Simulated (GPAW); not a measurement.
Runs of GPAW 26.7.0 on AlN. Symmetry: P6_3mc, No. 186, hexagonal system. The conventional cell has a = 3.113 Å, b = 3.113 Å, c = 4.981 Å, α = 90.00°, β = 90.00°, γ = 120.00°. Al (site symmetry 3m) has 4 N at 1.89 Å as nearest neighbours. N (site symmetry 3m) is surrounded by 4 Al at 1.89 Å. 

```tsv
task	level	potentials or basis	cell	k mesh	cutoff (eV)	smearing	valence bands	conduction bands	scissors	integrate gamma	bse mode	other keys	gap on the mesh (eV)	pressure (GPa)	relaxed volume (Å³/atom)	largest force (eV/Å)
relaxation of cell and atoms	rSCAN+D4	GPAW PAW data sets (gpaw-data 1.2.1), pw	relaxed	7 × 7 × 4	800	fermi-dirac 0.05 eV	-	-	-	-	-	-	(b)	0.0	10.28	0.01
energy-loss spectrum	LDA	the program's PAW data sets (release 1.2.1) made for this functional, pw	as given	8 × 8 × 5	600	fermi-dirac 0.001 eV	-	-	-	-	-	-	4.25	-	-	-
optical spectrum	LDA	the program's PAW data sets (release 1.2.1) made for this functional, pw	as given	8 × 8 × 5	600	fermi-dirac 0.001 eV	-	-	1 eV	-	-	-	4.25	-	-	-
single point	LDA	the program's PAW data sets (release 1.2.1) made for this functional, pw	as given	8 × 8 × 5	600	fermi-dirac 0.05 eV	-	-	-	-	-	-	4.25	-10.6	-	(a)
relaxation of cell and atoms	OLYP+D3	PAW data sets generated in the run's folder for this functional, pw	relaxed	7 × 7 × 4	800	fermi-dirac 0.05 eV	-	-	-	-	-	-	4.50	0.0	10.24	-
Wannier functions	WC	PAW data sets generated in the run's folder for this functional, pw	as given	10 × 10 × 6	800	fermi-dirac 0.05 eV	-	-	-	-	-	several, not listed	(c)	0.9	-	0.13
```

Alike in all rows: no spin polarisation.

**Question.** Estimate the missing entries.

**Answer.** (a) 0.12; (b) 5.06; (c) 4.16.

Caveats: the real-space grid changes only in steps as the cell moves (some runs); the PAW data sets were made with another functional, which shifts forces and pressure a little (some runs); the highest transitions drop out of the frequency grid (some runs); an odd mesh through Γ misses points on the zone boundary, where band edges often lie (some runs); the long-wavelength limit can be off by a per cent or two (some runs); independent-particle spectra lack excitons (some runs); the cutoff is short for stress and forces, so pressures can be off by a GPa or more (some runs).

Timing: 6 timed runs behind this (inputs of 4 atoms) took 16 s to 12 min of wall time each (median 5.8 min), on one thread of Arm Neoverse V1 or Arm Neoverse V2. Among them: LDA single point, 16 s; OLYP+D3 cell relaxation, 82 s; rSCAN+D4 cell relaxation, 12 min. Each time covers all that its run computed. The hosts were shared with other jobs, which can slow a run.
